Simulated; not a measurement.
H2O on the (100) surface of InP, space group Fm-3m (No. 225) (top face towards +c; held atoms: 1, 2, 3, 4, 5, 6, 7, 8), one molecule per 59.8 Å². Starting structure (flat, lowest atom O over a top P site; the molecule's atoms stand last):

```xyz
27
Lattice="7.7337 0.0000 0.0000 0.0000 7.7337 0.0000 0.0000 0.0000 23.4686" Properties=species:S:1:pos:R:3 pbc="T T T"
In    1.9334    1.9334    8.0000
In    1.9334    5.8003    8.0000
In    5.8003    1.9334    8.0000
In    5.8003    5.8003    8.0000
P     3.8669    3.8669    8.0000
P     3.8669    0.0000    8.0000
P     0.0000    3.8669    8.0000
P     0.0000    0.0000    8.0000
In    3.8669    3.8669   10.7622
In    3.8669    0.0000   10.7622
In    0.0000    3.8669   10.7622
In    0.0000    0.0000   10.7622
P     5.8003    5.8003   10.7202
P     5.8003    1.9334   10.7202
P     1.9334    5.8003   10.7202
P     1.9334    1.9334   10.7202
In    5.8003    5.8003   13.4184
In    5.8003    1.9334   13.4184
In    1.9334    5.8003   13.4184
In    1.9334    1.9334   13.4184
P     0.0000    0.0000   13.5356
P     0.0000    3.8669   13.5356
P     3.8669    0.0000   13.5356
P     3.8669    3.8669   13.5356
O     0.0000    0.0000   16.3756
H     0.5939    0.7923   16.3756
H     0.6183   -0.7735   16.3756
```

Method: DFT PBE+D3(BJ), scalar-relativistic, plane waves, PAW. Plane waves to 420 eV, a k mesh through Γ of 3×3×1 on the computed 27-atom cell and Gaussian smearing (0.10 eV); no spin polarisation. A dipole correction removes the field between periodic images along c.

E_ads is per molecule, from the clean relaxed slab and the free relaxed molecule; negative means bound; no zero-point or thermal terms, forces under 0.04 eV/Å, and the free molecule is spin-polarised where open-shell. Heights count from the highest slab atom.

Question: What does it relax to?

Answer: E_ads = -0.40 eV; the molecule stays whole. Final structure after 46 steps:

```
CELL_PARAMETERS angstrom
7.73375 0.00000 0.00000
0.00000 7.73375 0.00000
0.00000 0.00000 23.46858
ATOMIC_POSITIONS crystal
In 0.25000 0.25000 0.34088
In 0.25000 0.75000 0.34088
In 0.75000 0.25000 0.34088
In 0.75000 0.75000 0.34088
P 0.50000 0.50000 0.34088
P 0.50000 0.00000 0.34088
P 0.00000 0.50000 0.34088
P 0.00000 0.00000 0.34088
In 0.49924 0.49972 0.45812
In 0.50128 0.99976 0.45805
In 0.99956 0.50009 0.45834
In 0.00024 0.00061 0.45861
P 0.75213 0.75005 0.45679
P 0.75220 0.24999 0.45634
P 0.24845 0.75029 0.45669
P 0.24826 0.24977 0.45677
In 0.75036 0.75101 0.57080
In 0.74557 0.25177 0.57373
In 0.24786 0.75053 0.57097
In 0.24939 0.25021 0.57061
P 0.01389 0.00273 0.57931
P 0.98775 0.50445 0.57832
P 0.51201 0.99690 0.57507
P 0.48660 0.49818 0.57563
O 0.81293 0.24248 0.68105
H 0.88891 0.34354 0.67865
H 0.89170 0.14447 0.67583
```

Each end is the local minimum that its start leads to.

The reference crystal is the rock-salt form of InP, which isn't its usual structure.

Wall times, where recorded: PBE+D3(BJ) cell relaxation (2 atoms), 4.3 s; PBE+D3(BJ) single point (3 runs, 3 to 27 atoms), 2.2 to 21 s each; PBE+D3(BJ) relaxation (4 runs, 24 to 27 atoms), 69 s to 20 min each. They ran on 4 threads of Arm Neoverse V1 or Intel Xeon Platinum 8488C (Sapphire Rapids). Launch command of the longest: `dft run input.yaml --threads 4 --pin off --max-ram 12288MiB --backend cpu --events-out ev --progress --plain --runs-dir out`. The times give a sense of scale, and aren't a controlled comparison. The hosts were shared, so the times are rough. The program was a development build.
